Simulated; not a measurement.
A run of the program:

File input.yaml:

```yaml
crystal:
  lattice:
    - [1.58245, -5.57995, 0.0]
    - [1.58245, 5.57995, 0.0]
    - [0.0, 0.0, 4.9732]
  atoms:
    - { symbol: W, position: [0.09314, 0.90686, 0.5] }
    - { symbol: W, position: [0.90686, 0.09314, 0.0] }
    - { symbol: P, position: [0.298, 0.702, 0.3003] }
    - { symbol: P, position: [0.702, 0.298, 0.8003] }
    - { symbol: P, position: [0.4299, 0.5701, 0.6167] }
    - { symbol: P, position: [0.5701, 0.4299, 0.1167] }
hamiltonian:
  xc: rpbe
  pseudopotentials: { kind: paw }
kpoints:
  mp_grid: { grid: [9, 9, 6] }
scf:
  occupations: { method: fermi_dirac, width: 0.05 }
output:
  forces: true
  stress: true
  eigenvalues: true
relax:
  f_tol: 0.01
  max_steps: 40
  cell: { stress_tol: 0.05 }
```

Potentials or basis: built-in PAW.

Command:

```console
$ dft run input.yaml --threads 2 --pin off --max-ram 5632MiB --backend cpu --events-out ev --progress --plain --runs-dir out
```

Hardware: 2 threads of AMD EPYC 7R43 64-Core Processor (Zen 3), on a shared host.

Problem. Estimate the wall time of this run.

Solution. Wall time 2.3 min on 2 threads of AMD EPYC 7R43 64-Core Processor (Zen 3), with other jobs on the host, peak memory 0.55 GiB. Counts: scf iterations 30, plane waves 1759, k points 100, bands 30, ion steps 6.
